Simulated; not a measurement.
## GeMo3: a bulk modulus from differences

It was relaxed at this level from a Materials Project cell.

Method: DFT PBE, scalar-relativistic, plane waves, PAW. Settings of the last relaxation (8-atom cell): 420 eV, 8×8×8 k points, Gaussian smearing of 0.10 eV, no spin polarisation.

```
Ge Mo
1.0
     4.95905    0.00000    0.00000
     0.00000    4.95905    0.00000
     0.00000    0.00000    4.95905
Ge Mo
2 6
Direct
  0.00000 0.00000 0.00000
  0.50000 0.50000 0.50000
  0.25000 0.00000 0.50000
  0.75000 0.00000 0.50000
  0.00000 0.50000 0.25000
  0.00000 0.50000 0.75000
  0.50000 0.75000 0.00000
  0.50000 0.25000 0.00000
```

The cell was set to several volumes, with shape and atoms relaxed at each where symmetry leaves them free. Pressure is positive in compression, and energies count from the lowest row. No row has a gap on its mesh.

| row | V (Å³/atom) | P (GPa) | ΔE (meV/atom) |
| --- | --- | --- | --- |
| 1 | 13.415 | 39.97 | 203.4 |
| 2 | 13.872 | 27.42 | 107.8 |
| 3 | 14.330 | ? | ? |
| 4 | 14.787 | 7.70 | 10.7 |
| 5 | 15.244 | 0.00 | 0.0 |
| 6 | 15.702 | -6.54 | 9.6 |
| 7 | 16.159 | -12.09 | 36.5 |
| 8 | 16.769 | -18.20 | 94.6 |

**Question.** Find B = −V·ΔP/ΔV from rows 4 and 6 and from rows 1 and 2, and from the two its slope B′ and its value B0 at zero pressure.

**Answer.** Rows 4 and 6 give −(14.787 + 15.702)/2 × (-6.54 − (7.70))/(15.702 − 14.787) = 237.2 GPa at a mean pressure of 0.58 GPa. Rows 1 and 2 give −(13.415 + 13.872)/2 × (27.42 − (39.97))/(13.872 − 13.415) = 374.7 GPa at a mean pressure of 33.70 GPa. So B′ = (374.7 − 237.2)/(33.70 − (0.58)) = 4.15 and B0 = 237.2 − 4.15 × (0.58) = 234.8 GPa. A third-order Birch–Murnaghan fit to all the energies gives B0 = 236.0 GPa and B′ = 4.4.

**Question.** Estimate the pressure and energy of row 3.

**Answer.** From row 5, V0 = 15.244 × (1 + (0.00)/234.8) = 15.244 Å³/atom. Murnaghan's form P = (B0/B′)·[(V0/V)^B′ − 1] gives (234.8/4.15) × [(15.244/14.330)^4.15 − 1] = 16.55 GPa; the computed pressure is 16.76 GPa, so the estimate is off by -0.21 GPa. The work of compression from row 4, with the mean of the two pressures, gives ΔE = 10.7 + (16.55 + 7.70)/2 × (14.787 − 14.330)/160.2 × 1000 = 45.3 meV/atom (1 eV/Å³ = 160.2 GPa); the computed value is 45.2 meV/atom.

All volumes keep the k mesh of the relaxed cell. A later test with randomly moved atoms came back to the same energy, though modes that don't fit the test's cell weren't probed.

Wall times with 8 atoms in the input, where recorded: PBE single point (7 runs), 11 to 22 s each; PBE cell relaxation, 1.9 min. They ran on one thread of Intel Xeon Platinum 8259CL (Skylake/Cascade Lake). Launch command: `dft run input.yaml --threads 1 --pin off --max-ram 2560MiB --backend cpu --events-out ev --progress --plain --runs-dir out`. This isn't a like-for-like benchmark. The hosts were shared, so the times are rough. The program was a development build.
